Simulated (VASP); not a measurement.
Wanted: the native input for a VASP 6.6.1 run.

| Item | Value |
| --- | --- |
| Task | single point |
| Functional | PBE |
| Dispersion | D3(BJ) |
| Potentials or basis | VASP PAW PBE potentials, release 64 (Al, H, O) |
| Cutoff | 520 eV |
| k mesh | 4 × 4 × 4 |
| Occupations | gaussian, width 0.1 eV |
| Spin | no spin polarisation |
| Dipole correction | no |
| Further INCAR settings | ALGO = Fast; EDIFF = 1e-06; NBANDS = 37 |

The structure of AlH3O3 lies in POSCAR:

```
AlH3O3
1.0
    5.0395790000      0.0000000000      0.0000000000
   -2.4699000000      4.4552160000      0.0000000000
   -0.8286660000     -2.1443660000      4.8414840000
Al H O
2 6 6
Direct
    0.1715160000      0.3339930000      0.0021580000
    0.8284840000      0.6660070000      0.9978420000
    0.5859850000      0.9139140000      0.7977980000
    0.0890780000      0.6309020000      0.4068400000
    0.4140150000      0.0860860000      0.2022020000
    0.9109220000      0.3690980000      0.5931600000
    0.6627140000      0.7819520000      0.4140950000
    0.3372860000      0.2180480000      0.5859050000
    0.2261450000      0.0965090000      0.2101730000
    0.0418320000      0.5243470000      0.7840800000
    0.9581680000      0.4756530000      0.2159200000
    0.4150620000      0.2666480000      0.7844450000
    0.7738550000      0.9034910000      0.7898270000
    0.5849380000      0.7333520000      0.2155550000
```

The cell comes from a database or a generator and needn't be the stable form of this composition.

The input as run:

INCAR

```
  PREC = Accurate
  ENCUT = 520
  EDIFF = 1E-6
  ISMEAR = 0
  SIGMA = 0.1
  LREAL = F
  LASPH = T
  NELM = 100
  ALGO = Fast
  ISIF = 2
  LWAVE = F
  LCHARG = F
  GGA = PE
  IVDW = 12
  NBANDS = 37
```

KPOINTS

```
Automatic mesh
0
Gamma
  4 4 4
```

Potentials or basis: VASP PAW PBE potentials, release 64 (Al, H, O).

Command:

```bash
$ cat potpaw_PBE.64/Al/POTCAR potpaw_PBE.64/H/POTCAR potpaw_PBE.64/O/POTCAR > POTCAR
$ mpirun -np 1 vasp_std > vasp.out
```

Results of the run:

The pressure is -2.2 GPa and the largest force is 0.046 eV/Å. The band gap on the k mesh is 4.92 eV, indirect (least direct gap 4.94 eV) and the dispersion energy per atom is -0.100 eV.

Run time: 100 s on 1 thread of AMD EPYC 9R45 (Zen 5) (shared host), peak memory 0.29 GiB.
